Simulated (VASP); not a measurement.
Runs of VASP 6.6.1 on BaO. Symmetry: P6_3/mmc, No. 194, hexagonal system. Conventional cell: a = 3.746 Å, b = 3.746 Å, c = 6.538 Å, α = 90.00°, β = 90.00°, γ = 120.00°. Ba (site symmetry -6m2) is surrounded by 6 O at 2.71 Å. Around O (site symmetry -3m) lie 6 Ba at 2.71 Å. The cell comes from a database or a generator and needn't be the stable form of this composition.

```tsv
task	cell	k mesh	cutoff (eV)	smearing	gap on the mesh (eV)	pressure (GPa)
single point	P6_3/mmc, 19.87 Å³/atom	9 × 9 × 4	520	gaussian 0.02 eV	2.35	2.1
electric field gradients	P6_3/mmc, 19.87 Å³/atom	9 × 9 × 4	520	gaussian 0.01 eV	2.35	2.1
relaxation of cell and atoms	relaxed	9 × 9 × 4	600	gaussian 0.02 eV	2.34	0.0
single point	P6_3/mmc, 21.01 Å³/atom	6 × 6 × 4	520	gaussian 0.1 eV	2.29	(a)
```

Alike in all rows: level PBEsol; potentials or basis VASP PAW PBE potentials, release 64 (Ba_sv, O); no spin polarisation.

Fill in the values left out.

(a) -2.0.

Caveats: the PAW data sets were made with another functional, which shifts forces and pressure a little; spin-orbit coupling is left out, which moves the levels of the heavy elements; an odd mesh through Γ misses points on the zone boundary, where band edges often lie (some runs).

A k mesh can miss the band edges, and the runs leave out spin-orbit coupling on Ba.

Run times: 4 timed runs behind this (inputs of 4 atoms) took 19 s to 1.9 min of wall time each, on one MPI rank of Intel Xeon 6975P-C (Granite Rapids). Among them: PBEsol single point (2 runs), 19 to 26 s each; PBEsol cell relaxation, 1.9 min. Launch command: `mpirun -np 1 vasp_std > vasp.out`. Each time covers all that its run computed. The hosts were shared, so the times are rough.
